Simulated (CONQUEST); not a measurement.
The system is Ti3Pt.

```
Pt Ti
1.0
     5.03000    0.00000    0.00000
     0.00000    5.03000    0.00000
     0.00000    0.00000    5.03000
Pt Ti
2 6
Direct
  0.50000 0.50000 0.50000
  0.00000 0.00000 0.00000
  0.25000 0.50000 0.00000
  0.75000 0.50000 0.00000
  0.00000 0.25000 0.50000
  0.50000 0.00000 0.25000
  0.00000 0.75000 0.50000
  0.50000 0.00000 0.75000
```

| Quantity | Value |
| --- | --- |
| Program | CONQUEST 1.3 |
| Task | single point |
| Functional | PBE |
| Potentials or basis | PseudoDojo NC PBE, DZP, grid cutoff 150 Ha |
| k mesh | 5 × 5 × 5 |
| Occupations | fermi-dirac, width 0.05 eV |
| Spin | no spin polarisation |

On this cell: pressure 2.8 GPa; largest force zero by symmetry; band gap on the k mesh none (metal or under the smearing width).

The same run follows on a disturbed copy (atoms moved at random, drawn with an rms of 0.05 Å):

```xyz
8
Lattice="5.0300 0.0000 0.0000 0.0000 5.0300 0.0000 0.0000 0.0000 5.0300" Properties=species:S:1:pos:R:3 pbc="T T T"
Pt    2.5562    2.4788    2.4788
Pt    0.0253    0.0346    5.0002
Ti    1.2774    2.5208    0.0203
Ti    3.7604    2.5170    4.9989
Ti    0.0371    1.2462    2.4889
Ti    2.5355    0.0453    1.2718
Ti    0.0655    3.6968    2.4914
Ti    2.5239    0.0084    3.8096
```

Task: What does the disturbed cell give?

Result: The energy (extrapolated to zero smearing) moves by +11.1 meV/atom; pressure 3.1 GPa; largest force 0.830 eV/Å; band gap on the k mesh none (metal or under the smearing width).

Forces on the atoms (eV/Å):
```
Pt  -0.064  0.449  0.349
Pt  -0.068 -0.427  0.189
Ti  -0.190  0.090 -0.316
Ti   0.421  0.096  0.029
Ti  -0.106 -0.429  0.071
Ti   0.089 -0.424 -0.006
Ti  -0.251  0.787  0.079
Ti   0.166 -0.148 -0.401
```

Stress tensor (GPa, compression positive):
```
 3.44  0.07 -0.13
 0.07  2.91 -0.03
-0.13 -0.03  2.89
```

Caveats: the basis of atomic orbitals isn't converged, which shifts pressures, moduli and gaps.

Of two timed runs behind this (PBE single point), the shorter took 4.2 min of wall time and the longer 7.9 min, on one thread of Intel Xeon Platinum 8488C (Sapphire Rapids). Launch command: `OMP_NUM_THREADS=1 Conquest`. The hosts were shared, so the times are rough.
